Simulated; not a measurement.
A sound run on ZnNi (Pm-3m), no spin polarisation (DFT, PBE, PAW with the program's default frozen-core files, scalar-relativistic):

```yaml
crystal:
  lattice:
    - [2.9083, 0.0, 0.0]
    - [0.0, 2.9083, 0.0]
    - [0.0, 0.0, 5.8166]
  atoms:
    - { symbol: Zn, position: [0.5, 0.5, 0.25] }
    - { symbol: Zn, position: [0.5, 0.5, 0.75] }
    - { symbol: Ni, position: [0.0, 0.0, 0.0] }
    - { symbol: Ni, position: [0.0, 0.0, 0.5] }
kpoints:
  mp_grid: { grid: [10, 10, 5] }
scf:
  occupations: { method: fermi_dirac, width: 0.05 }
  lower_state_search: "off"
hamiltonian:
  xc: pbe
  pseudopotentials: { kind: paw }
output:
  forces: true
  stress: true
  eigenvalues: true
```

It converged in 7 iterations. The run has no spin polarisation. Pressure -2.61 GPa.

The input is then changed, output keys apart:

```diff
-  mp_grid: { grid: [10, 10, 5] }
+  mp_grid: { grid: [10, 10, 5], shift: [0.5, 0.5, 0.5] }
```

Problem. How does the run end?

Solution. Self-consistency was reached. Free energy -18318.4410 eV against -18318.4651 eV, cell moment 0.00 μB, pressure -2.51 GPa.
```
Engine: dft
Pseudopotentials: kind: paw
Pseudopotential: Zn, paw, valence charge 12, recommended cutoff 420 eV (normal), Zn.paw
Pseudopotential: Ni, paw, valence charge 18, recommended cutoff 420 eV (normal), Ni.paw
Functional definition: PBE
  parameter kappa = 0.804
  parameter beta = 0.06672455060314922
  exchange = pbe_x(kappa = kappa, mu = beta*pi^2/3)
  correlation = pbe_c(beta = beta)
Crystal: 4 atoms, lattice volume = 49.198 Å³
Basis set: ecut = 420 eV, 943 PW (Γ), exchange–correlation on 40×40×80 points (8 copies of the dense FFT grid, shifted against one another)
Bands: 36, of which v1, the nominal top of the filled ones, is band 30 counted from 1 (29 counted from 0)
Symmetry: 32 space group operations
Space group: Pm-3m (ITA 221), of the structure as read, at distance tolerance 3.7e-5 Å
k-points: 45 of 500
Non-local potential: Zn, projectors of the file, l = 0: 2, l = 1: 2, l = 2: 3, l = 3: 1
Non-local potential: Ni, projectors of the file, l = 0: 3, l = 1: 2, l = 2: 3, l = 3: 1
PAW form: soft (Blöchl's): semilocal exchange-correlation on the pseudo side does not see the compensation charge
[...]
  Σ components = -18318.441002   (vs F -18318.441002, Δ=0.00e0)
--- Forces (eV/Å), atoms counted from 1 ---
  atom   1  Zn    -0.00000000     0.00000000     0.00000000
  atom   2  Zn     0.00000000     0.00000000     0.00000000
  atom   3  Ni    -0.00000000    -0.00000000     0.00000000
  atom   4  Ni    -0.00000000    -0.00000000     0.00000000
  max |Σ_I F_I| component: 1.18e-29 eV/Å
--- Stress (GPa, compression-positive) ---
       -2.512037       0.000000       0.000000
        0.000000      -2.512037       0.000000
        0.000000       0.000000      -2.512132
  P = ⅓ Tr σ = -2.5121 GPa (-25.121 kbar)
--- Band table (eV; the first three rows and the last of 45) ---
  k-point 0: bands = ["-88.1760", "-88.1748", "-48.6009", "-48.5820", "-48.5819", "-48.5819", "-48.5805", "-48.5805", "4.8836", "7.1899", "7.2362", "7.2362", "7.4525", "7.7267", "7.7759", "7.9534", "7.9534", "7.9647", "8.0257", "8.9125", "10.5498", "12.5227", "12.5942", "12.5942", "13.0484", "13.1307", "13.7164", "13.7223", "13.7701", "13.7701", "14.6108", "21.4451", "21.4451", "21.5756", "26.0007", "26.1613"]
  k-point 1: bands = ["-88.1758", "-88.1750", "-48.5973", "-48.5856", "-48.5817", "-48.5817", "-48.5808", "-48.5808", "5.2503", "6.7686", "7.2761", "7.3184", "7.4095", "7.7097", "7.8099", "7.9194", "7.9231", "7.9699", "7.9743", "8.0165", "11.8589", "12.5360", "12.5805", "12.6044", "13.1699", "13.2128", "13.5698", "13.6120", "13.7286", "13.7656", "15.2365", "19.2396", "22.0125", "22.0963", "24.4348", "24.5133"]
  k-point 2: bands = ["-88.1754", "-88.1754", "-48.5914", "-48.5914", "-48.5812", "-48.5812", "-48.5812", "-48.5812", "5.9436", "5.9436", "7.3419", "7.3419", "7.4799", "7.4799", "7.8646", "7.8646", "7.8768", "7.8768", "7.9940", "7.9940", "12.4877", "12.4877", "12.5582", "12.5582", "13.3657", "13.3657", "13.3799", "13.3799", "13.7477", "13.7477", "16.8902", "16.8902", "23.0508", "23.0508", "23.1220", "23.1220"]
  k-point 44: bands = ["-88.1731", "-88.1731", "-48.5983", "-48.5983", "-48.5983", "-48.5983", "-48.5883", "-48.5883", "7.2081", "7.2081", "7.5179", "7.5179", "7.5195", "7.5195", "7.8024", "7.8024", "8.2390", "8.2390", "11.0840", "11.0840", "12.0332", "12.0332", "12.0677", "12.0677", "13.4077", "13.4077", "14.0446", "14.0446", "15.5629", "15.5629", "16.3079", "16.3079", "18.4284", "18.4284", "19.4683", "19.4683"]
```

Run times: two timed runs behind this (inputs of 4 atoms) took 1.6 s of wall time each, on 2 threads of Intel Xeon 6975P-C (Granite Rapids). Launch command: `dft run input.yaml --threads 2 --pin off --max-ram 6144MiB --backend cpu --events-out ev --progress --plain --runs-dir out`. The hosts were shared with other jobs. The program was a development build.
